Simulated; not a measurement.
## Fe: checking an input

The cell (1 atom) is Fe as a measured crystal structure (space group Im-3m). The computed pressure is over 10 GPa in size, so the cell is far from the computed equilibrium volume. Source: COD entry 5000217, which need not be the ambient phase.

These are results of a development build ahead of 0.2.0, DFT, PBE+U, PAW, plane waves, scalar-relativistic, not measurements.

```yaml
crystal:
  lattice:
    - [-1.4304, 1.4304, 1.4304]
    - [1.4304, -1.4304, 1.4304]
    - [1.4304, 1.4304, -1.4304]
  atoms:
    - { symbol: Fe, position: [0.0, 0.0, 0.0], spin: 4.0 }
magnetization:
  spin_polarized: true
hamiltonian:
  xc: pbe
  pseudopotentials: { kind: paw }
  hubbard: { sites: [{ species: Fe, l: d, u_eff: 5.3 }] }
basis:
  ecutwfc: 420
kpoints:
  mp_grid: { grid: [13, 13, 13] }
scf:
  occupations: { method: fixed }
  lower_state_search: "off"
  max_iter: 70
output:
  forces: true
  stress: true
```

With one magnetic atom in the cell its copies can only be parallel; orders in a larger cell may lie lower. Only one magnetic start was run, with no search, so the state need not be the lowest.

The run was started with:
```sh
dft run input.yaml --threads 2 --pin off --max-ram 5120MiB --backend cpu --events-out ev --progress --plain --runs-dir out
```

Machine: 2 threads of Intel(R) Xeon(R) Platinum 8259CL CPU @ 2.50GHz (Skylake/Cascade Lake) (shared host).

**Question.** Does the program run this input?

**Answer.** No, it refuses it: inconsistent input (scf.occupations.method, magnetization): a σ = 0 step fill (method: fixed, or a smearing width below the step floor) with no hard lock on the total moment puts the same N_el/2 bands in each spin channel, which gives a total moment of zero, but the starting moments sum to +4.0000 μB; make the starting moments (crystal.atoms[].spin / magnetization.per_species / magnetization.initial_magnetization) sum to zero, or set magnetization.spin_locking.lock_magnetization: hard with an even integer magnetization.initial_magnetization, or use a smearing method with a finite width, such as fermi_dirac

**Question.** What has to change?

**Answer.** The setting at fault is “fixed occupations”: with Fermi–Dirac smearing of 0.1 eV and the automatic number of bands the same cell converges in 11 iterations, spin-polarised, site moments Fe1 2.84 μB, total 2.75 μB per cell, no gap on the k-mesh. Changes that cure it: Fermi–Dirac smearing of 0.1 eV (11 iterations).
